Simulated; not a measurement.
Runs of the program on SiRu. Symmetry: Pm-3m, No. 221, cubic system. Conventional cell: a = 2.916 Å, b = 2.916 Å, c = 2.916 Å, α = 90.00°, β = 90.00°, γ = 90.00°. Around Ru (site symmetry m-3m) lie 8 Si at 2.53 Å. Si (site symmetry m-3m) has 8 Ru at 2.53 Å as nearest neighbours. The cell comes from a database or a generator and needn't be the stable form of this composition.

```tsv
task	level	potentials or basis	spin	U	cell	k mesh	cutoff (eV)	smearing	hubbard projectors	double counting	other keys	gap on the mesh (eV)	pressure (GPa)
electron localisation function	LDA+U	JTH PAW	off	Ru d U = 3 eV	atoms moved at random, drawn with an rms of 0.15 Å	7 × 7 × 7	1800	methfessel-paxton 0.1 eV	ortho-atomic (the default)	fll (the default)	-	none	-5.9
single point	LDA	JTH PAW LDA	off	-	as given	9 × 9 × 9	1800	cold 0.1 eV	-	-	-	none	(a)
projected density of states	LDA+U	built-in PAW	SOC, no magnetisation	Ru d U = 3 eV	as given	9 × 9 × 9	420	gaussian 0.15 eV	all-electron-ortho-atomic	fll (the default)	-	none	-8.7
computed Hubbard U	PBEsol+D3(BJ)+U	JTH PAW	collinear, random start	Ru d U = linear-response eV	as given	8 × 8 × 8	1800	cold 0.15 eV	ortho-atomic	fll (the default)	magnetization = spin_polarized True	-	-13.7
```

Problem. Fill in the values left out.

Solution. (a) -6.1.

Caveats: the U is typed as a test and isn't derived for this compound (some runs); U without spin polarisation on a metal has little footing (some runs); the PAW data sets come from PBE, with cores solved anew for the run's functional, which leaves a small shift of forces and pressure (some runs); the magnetic or orbital state may not be the lowest (some runs); the starting moments weren't kept (some runs); the thresholds are loose for stress (some runs).

A k mesh can miss the band edges, and rows without SOC leave out spin-orbit coupling on Ru.

A gap of «none» marks a metal or a gap under the smearing width.

Runs at the PBE level aren't shown here.

Run times: 4 timed runs behind this (inputs of 2 atoms) needed 6.7 s to 4.1 min of wall time each, on one thread of Arm Neoverse V2. For example: LDA single point, 6.7 s. Launch command: `dft run input.yaml --threads 1 --pin off --max-ram 2560MiB --backend cpu --events-out ev --progress --plain --runs-dir out`. The hosts were shared, and the program was a development build.
